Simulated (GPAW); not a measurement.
The system is Cu3Sn.

```
Sn Cu
1.0
     0.00000    3.08303    3.08303
     3.08303    0.00000    3.08303
     3.08303    3.08303    0.00000
Sn Cu
1 3
Direct
  0.00000 0.00000 0.00000
  0.25000 0.25000 0.25000
  0.75000 0.75000 0.75000
  0.50000 0.50000 0.50000
```

The cell comes from a database or a generator and needn't be the stable form of this composition.

Base run:

```yaml
Program: GPAW 26.7.0
Functional: PBEsol
Potentials_or_basis: PAW data sets generated in the run's folder for this functional
Cutoff: 600 eV
Basis: pw
k_mesh: 8 × 8 × 8
Occupations: fermi-dirac, width 0.05 eV
Spin: no spin polarisation
```

Its results: pressure -5.5 GPa.

Problem. The run is repeated on the same cell with these changes: functional from PBEsol to LDA; potentials or basis from PAW data sets generated in the run's folder for this functional to the program's PAW data sets (release 1.2.1) made for this functional. What comes out?

Solution. Pressure -10.1 GPa.

Caveats: with these Cu and Au data sets, volumes or pressures lay over 1.5 % or 2 GPa off other programs in two to four cells of ten.

Wall-clock times with 4 atoms in the input: PBEsol single point, 64 s; LDA band structure, 2.1 min. They ran on one thread of Arm Neoverse V1. Each time covers all that its run computed. The hosts were shared with other jobs.
